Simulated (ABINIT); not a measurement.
LaBi:

```
Bi La
1.0
     0.00000    3.28250    3.28250
     3.28250    0.00000    3.28250
     3.28250    3.28250    0.00000
Bi La
1 1
Direct
  0.50000 0.50000 0.50000
  0.00000 0.00000 0.00000
```

Program: ABINIT 10.8.3 (patched build). Alike in all runs: no spin polarisation; cell as given; cutoff (eV) 680; smearing fermi-dirac 0.05 eV. Hardware: 1 thread of Arm Neoverse V2 (shared host).

Problem. Order these runs on this cell by their wall time, lowest first.
A. task single point; level LDA; potentials or basis JTH PAW LDA v2.0; k mesh 3 × 3 × 3; mesh quality coarse
B. task band structure; level BLYP; potentials or basis JTH PAW PBE v2.0; k mesh 7 × 7 × 7; mesh quality not flagged
C. task single point; level PBEsol; potentials or basis JTH PAW PBE v2.0; k mesh 4 × 4 × 4; mesh quality coarse

Solution. A (14 s), C (30 s), B (280 s).

Caveats: some runs use coarse meshes.
